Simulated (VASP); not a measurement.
# TiS₂: binding between layers

TiS₂, P-3m1 (no. 164), 3 atoms in the cell. PBE with D3; PAW potentials Ti_sv, S (PBE set).

## Input

INCAR:
```
PREC = Accurate
ENCUT = 520
EDIFF = 1E-6
ISMEAR = 0
SIGMA = 0.02
LREAL = F
LASPH = T
GGA_COMPAT = F
ALGO = Normal
NELM = 150
ISIF = 2
LWAVE = F
LCHARG = F
GGA = PE
IVDW = 11
KPAR = 4
```

KPOINTS.step1:
```
k-points
0
Gamma
  6 6 4
```

KPOINTS.step3:
```
k-points
0
Gamma
  6 6 3
```

KPOINTS.step8:
```
k-points
0
Gamma
  6 6 2
```

POSCAR.step1:
```
TiS2
1.0
    3.4120000000      0.0000000000      0.0000000000
   -1.7060000000      2.9548786777      0.0000000000
    0.0000000000      0.0000000000      5.3950000000
Ti S
1 2
Direct
    0.0000000000      0.0000000000      0.0000000000
    0.6666666670      0.3333333330      0.7360982390
    0.3333333330      0.6666666670      0.2639017610
```

POSCAR.step2:
```
TiS2
1.0
    3.4120000000      0.0000000000      0.0000000000
   -1.7060000000      2.9548786777      0.0000000000
    0.0000000000      0.0000000000      5.5450000000
Ti S
1 2
Direct
    0.0000000000      0.0000000000      0.0000000000
    0.6666666670      0.3333333330      0.7432371510
    0.3333333330      0.6666666670      0.2567628490
```

POSCAR.step3:
```
TiS2
1.0
    3.4120000000      0.0000000000      0.0000000000
   -1.7060000000      2.9548786777      0.0000000000
    0.0000000000      0.0000000000      5.6950000000
Ti S
1 2
Direct
    0.0000000000      0.0000000000      0.0000000000
    0.6666666670      0.3333333330      0.7500000000
    0.3333333330      0.6666666670      0.2500000000
```

POSCAR.step4:
```
TiS2
1.0
    3.4120000000      0.0000000000      0.0000000000
   -1.7060000000      2.9548786777      0.0000000000
    0.0000000000      0.0000000000      5.8450000000
Ti S
1 2
Direct
    0.0000000000      0.0000000000      0.0000000000
    0.6666666670      0.3333333330      0.7564157400
    0.3333333330      0.6666666670      0.2435842600
```

POSCAR.step5:
```
TiS2
1.0
    3.4120000000      0.0000000000      0.0000000000
   -1.7060000000      2.9548786777      0.0000000000
    0.0000000000      0.0000000000      5.9950000000
Ti S
1 2
Direct
    0.0000000000      0.0000000000      0.0000000000
    0.6666666670      0.3333333330      0.7625104250
    0.3333333330      0.6666666670      0.2374895750
```

POSCAR.step6:
```
TiS2
1.0
    3.4120000000      0.0000000000      0.0000000000
   -1.7060000000      2.9548786777      0.0000000000
    0.0000000000      0.0000000000      6.2950000000
Ti S
1 2
Direct
    0.0000000000      0.0000000000      0.0000000000
    0.6666666670      0.3333333330      0.7738284350
    0.3333333330      0.6666666670      0.2261715650
```

POSCAR.step7:
```
TiS2
1.0
    3.4120000000      0.0000000000      0.0000000000
   -1.7060000000      2.9548786777      0.0000000000
    0.0000000000      0.0000000000      6.8950000000
Ti S
1 2
Direct
    0.0000000000      0.0000000000      0.0000000000
    0.6666666670      0.3333333330      0.7935097900
    0.3333333330      0.6666666670      0.2064902100
```

POSCAR.step8:
```
TiS2
1.0
    3.4120000000      0.0000000000      0.0000000000
   -1.7060000000      2.9548786777      0.0000000000
    0.0000000000      0.0000000000      8.6950000000
Ti S
1 2
Direct
    0.0000000000      0.0000000000      0.0000000000
    0.6666666670      0.3333333330      0.8362564690
    0.3333333330      0.6666666670      0.1637435310
```

POSCAR.step9:
```
TiS2
1.0
    3.4120000000      0.0000000000      0.0000000000
   -1.7060000000      2.9548786777      0.0000000000
    0.0000000000      0.0000000000     13.6950000000
Ti S
1 2
Direct
    0.0000000000      0.0000000000      0.0000000000
    0.6666666670      0.3333333330      0.8960387000
    0.3333333330      0.6666666670      0.1039613000
```

Commands (each step's output is kept before the next begins):
```
cat potpaw_PBE.64/Ti_sv/POTCAR potpaw_PBE.64/S/POTCAR > POTCAR
cp KPOINTS.step1 KPOINTS
cp POSCAR.step1 POSCAR
mpirun -np 4 vasp_std > vasp.out
rm WAVECAR CHG
cp POSCAR.step2 POSCAR
mpirun -np 4 vasp_std > vasp.out
rm WAVECAR CHG
cp KPOINTS.step3 KPOINTS
cp POSCAR.step3 POSCAR
mpirun -np 4 vasp_std > vasp.out
rm WAVECAR CHG
cp POSCAR.step4 POSCAR
mpirun -np 4 vasp_std > vasp.out
rm WAVECAR CHG
cp POSCAR.step5 POSCAR
mpirun -np 4 vasp_std > vasp.out
rm WAVECAR CHG
cp POSCAR.step6 POSCAR
mpirun -np 4 vasp_std > vasp.out
rm WAVECAR CHG
cp POSCAR.step7 POSCAR
mpirun -np 4 vasp_std > vasp.out
rm WAVECAR CHG
cp KPOINTS.step8 KPOINTS
cp POSCAR.step8 POSCAR
mpirun -np 4 vasp_std > vasp.out
rm WAVECAR CHG
cp POSCAR.step9 POSCAR
mpirun -np 4 vasp_std > vasp.out
```

## Result

- Binding energy, rigid layers (meV/Å²): 24.7
- Best gap between layers (Å): 2.75

Rigid layers pulled apart:

| Gap (Å) | Energy (meV/Å² a gap) | Dispersion term (eV/cell) |
|---|---|---|
| 2.55 | -22.66 | -0.6894 |
| 2.70 | -24.67 | -0.6688 |
| 2.85 | -24.66 | -0.6496 |
| 3.00 | -24.48 | -0.6312 |
| 3.15 | -23.63 | -0.6129 |
| 3.45 | -20.76 | -0.5756 |
| 4.05 | -14.42 | -0.5110 |
| 5.85 | -4.08 | -0.4140 |
| 10.85 | 0.00 | -0.3743 |

VASP 6.6.1 took 109 s on 4 cores (Intel Xeon Platinum 8259CL @ 2.50GHz (Skylake/Cascade Lake)), a shared host.
